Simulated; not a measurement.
EuIn: changes ranked by their effect on the pressure

```yaml
crystal:
  lattice:
    - [3.79456, 0.00000, 0.00000]
    - [0.00000, 3.79456, 0.00000]
    - [0.00000, 0.00000, 4.30074]
  atoms:
    - { symbol: Eu, position: [0.00000, 0.00000, 0.00000] }
    - { symbol: In, position: [0.50000, 0.50000, 0.50000] }
```

Atom numbers follow the list: Eu1, In2.

Structure from Materials Project entry mp-1058490 (possibly hypothetical), not relaxed further.

Where the f shell is localised, expect the real compound to differ from this run without U.

The magnetic state is the one reached from the start moments; no search over orders was made, so it needn't be the ground state.

Method: DFT, PBE, all-electron LAPW, scalar-relativistic.

Settings: a Γ-centred 10×10×9 k mesh, Fermi–Dirac smearing of 0.05 eV, basis error target 0.5 meV/atom, spin-polarised from start moments Eu1 7 μB.

Spin–orbit coupling is off unless a change turns it on.

In this reference run the pressure is -0.2 GPa (positive in compression). Each change below is made alone, on the same k mesh, with fractional coordinates held unless an atom is moved; x, y and z are the Cartesian axes.

**Question.** One change shifts the pressure by -0.6 GPa. Which?
A. volume scaled by 0.98
B. volume scaled by 1.02
C. x and y strained by +4 %, z held
D. atom 1 (Eu) moved by (0.0000, 0.0000, 0.0300) Å

**Answer.** B. The others give: atom 1 (Eu) moved by (0.0000, 0.0000, 0.0300) Å, 0.0 GPa; volume scaled by 0.98, +0.7 GPa; x and y strained by +4 %, z held, -2.1 GPa.

Timing: 5 timed runs behind this (inputs of 2 atoms) needed 90 s to 2.8 min of wall time each (median 2 min), on one thread (processor not recorded). The program was a development build.
